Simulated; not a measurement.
**MgNi3C**

Computed with an electronic-structure code (plane waves, PAW, 420 eV cutoff): PBE with spin–orbit coupling, two-component spinors, Γ-centred 8×8×8 mesh, 0.05 eV Gaussian smearing. The datasets are the program's generated set soft_2.

```
Mg Ni C
1.0
     3.81907    0.00000    0.00000
     0.00000    3.81907    0.00000
     0.00000    0.00000    3.81907
Mg Ni C
1 3 1
Direct
  0.00000 0.00000 0.00000
  0.00000 0.50000 0.50000
  0.50000 0.00000 0.50000
  0.50000 0.50000 0.00000
  0.50000 0.50000 0.50000
```

The chain of runs began from a cell as deposited in COD, expanded in volume.

Magnetic state: weakly polarised, site spin moments Ni 0.08 μB.

Q: Which orbitals carry the states at the Fermi level, and how many states are there?

A: Within 0.1 eV of it: Ni 3d 76 %, C 2p 15 %, Ni 4s 9 % (shares among the projected shells). The Fermi level sits on a steep edge: the density of states is 8.7, 6.4 and 2.0 states/eV per cell at −0.1, 0 and +0.1 eV.

Density of states (tetrahedra, averaged over 0.5 eV; states/eV per cell of 5 atoms; energy in eV from the Fermi level; projections on Löwdin-orthogonalised atomic orbitals, summed over sites):

```tsv
E	total	Ni 3d	C 2p	Ni 4s	Mg 3s	C 2s
-5.60	1.4	0.5	0.7	0.2	0.0	0.0
-5.10	2.0	0.8	0.9	0.2	0.0	0.0
-4.60	2.1	0.9	0.9	0.1	0.0	0.0
-4.10	3.5	1.9	0.8	0.3	0.6	0.0
-3.60	1.5	0.9	0.1	0.2	0.3	0.0
-3.10	5.3	4.4	0.1	0.6	0.1	0.0
-2.60	9.7	8.6	0.2	0.3	0.1	0.0
-2.10	7.6	7.1	0.0	0.1	0.0	0.0
-1.60	10.2	9.5	0.1	0.1	0.1	0.0
-1.10	10.9	10.5	0.1	0.1	0.0	0.0
-0.60	3.9	3.8	0.0	0.0	0.0	0.0
-0.10	4.5	3.3	0.6	0.4	0.0	0.0
0.40	2.1	1.2	0.5	0.1	0.1	0.0
0.90	1.4	0.8	0.4	0.1	0.1	0.0
1.40	1.0	0.4	0.2	0.1	0.1	0.0
1.90	0.7	0.2	0.1	0.1	0.1	0.0
2.40	0.9	0.2	0.1	0.0	0.2	0.0
2.90	1.2	0.3	0.2	0.1	0.3	0.0
3.40	1.9	0.5	0.3	0.1	0.4	0.2
3.90	2.3	0.5	0.4	0.4	0.2	0.2
4.40	2.6	0.4	0.4	0.6	0.1	0.2
4.90	1.1	0.2	0.2	0.2	0.1	0.0
```

So small a moment in a metal hangs on mesh and smearing, and semilocal functionals can overstate it, so the real crystal may have none. Site moments are of spin, integrated over Gaussian weights of 0.5 Å, which gives about a tenth less on f atoms than spheres do.

Run time: the run behind this (5 atoms in its input, 3 SCF iterations) took 2.9 min on 4 threads of Arm Neoverse V2, with a peak memory of 1.8 GiB. Command: `dft run input.yaml --threads 4 --pin off --max-ram 7168MiB --backend cpu --events-out ev --progress --plain --runs-dir out`. The host was shared, so the time is rough. The program was a development build.
